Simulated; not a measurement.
## Stress against strain in Ge

```yaml
crystal:
  lattice:
    - [0.00000, 2.82877, 2.82877]
    - [2.82877, 0.00000, 2.82877]
    - [2.82877, 2.82877, 0.00000]
  atoms:
    - { symbol: Ge, position: [0.50000, 0.50000, 0.50000] }
    - { symbol: Ge, position: [0.75000, 0.75000, 0.75000] }
```

Atom numbers follow the list: Ge1, Ge2.

Structure: COD 9011050, as refined from experiment and not relaxed.

The calculation used DFT, PBE, all-electron LAPW, scalar-relativistic.

Numerical set-up: a Γ-centred 10×10×10 k mesh, Fermi–Dirac smearing of 0.05 eV, basis error target 0.25 meV/atom, no spin polarisation.

The strain is applied along the Cartesian axes of the cell as listed (the other components stay zero). Fractional coordinates are held (clamped ions).

σ is the change of stress from the unstrained cell, whose pressure is 3.65 GPa (positive in compression); in σ tension is positive, so slopes are stress–strain coefficients at that pressure.

Only quantities that a quadratic follows smoothly over the whole series are listed; rougher ones are left out.

```
    εzz  σzz (GPa)  σxx (GPa)
-0.0300      -3.82      -1.76
-0.0100      -1.23      -0.53
 0.0000       0.00       0.00
 0.0100       1.19       0.49
 0.0200       2.36       0.95
 0.0300       3.49       1.37
```

Task: Fit the series and read off the stiffness at zero strain.

Result: Least-squares fits y = p0 + p1 x + p2 x² to the rows give σzz (GPa): p1 = 122, p2 = -180; σxx (GPa): p1 = 52, p2 = -220. So C11 = 122 GPa and C12 = 52 GPa, which gives B = (C11 + 2 C12)/3 = 75 GPa.

Task: One run, at εzz = -0.0200, is withheld. Predict its row.

Result: The fits give -2.51, -1.13; the run gave -2.51, -1.12.

Cost: 7 timed runs behind this (inputs of 2 atoms) took 29 to 47 s of wall time each (median 42 s), on one thread of Arm Neoverse V2 (where recorded). Launch command of the longest: `dft run input.yaml --threads 1 --pin off --max-ram 3072MiB --backend cpu --events-out ev --progress --plain --runs-dir out`. Some hosts were shared, so the times are rough. The program was a development build.
